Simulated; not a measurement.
What DFT gives for Co3W

```
CELL_PARAMETERS angstrom
2.55029 4.41723 0.00000
-2.55029 4.41723 0.00000
0.00000 0.00000 4.10437
ATOMIC_POSITIONS crystal
Co 0.83300 0.83300 0.25000
Co 0.16700 0.66600 0.75000
Co 0.33400 0.83300 0.25000
Co 0.16700 0.16700 0.75000
Co 0.83300 0.33400 0.25000
Co 0.66600 0.16700 0.75000
W 0.33330 0.33340 0.25000
W 0.66660 0.66670 0.75000
```

The numbers come from plane-wave PAW DFT: PBE, no spin polarisation, 420 eV, 6×6×6 Γ-centred k points, methfessel-paxton occupations (width 0.0129 eV). Nothing was relaxed.

- Formation energy: -0.07 eV an atom against the elements' usual phases (free molecules for gases, crystals otherwise, with no correction for O₂ or N₂), so it is bound against them; other compounds may still compete. Relaxing would lower it.
- Electronic structure: It is a metal, with about 8.5 states/eV a cell as the mean within 0.25 eV of the Fermi level, mostly Co d (94 %).
- Contacts: Co–W at 2.52 Å: least valence density 0.44 e/Å³ and ELF 0.34 there. Co–Co at 2.53 Å: least valence density 0.34 e/Å³ and ELF 0.31 there. These are pseudo-fields; inside the PAW spheres they differ from the all-electron ones.
- Charges: Bader charges in e: Co -0.24, W +0.71. In the mean W gives up most and Co takes most, against the order of Pauling's electronegativities.
- Stress: The pressure is 0.6 GPa (compression positive), so with the atoms held at these fractions the cell would first expand; the forces are large, so a full relaxation may end otherwise. The principal stresses -0.5, 1.2, 1.2 GPa differ, so its shape would change too.
- Forces: The largest is on Co1 (and as large on other atoms): 0.83 eV/Å, components (0.00, 0.83, 0.00). It makes 126° with the line to a nearest neighbour, W8 at 2.52 Å.

Origin: a database entry at a rescaled volume. Caveats: no spin polarisation, so a magnetic state may lie lower.

Cost: the run behind this (8 atoms in its input) took 86 s on one thread (processor not recorded). The program was a development build.
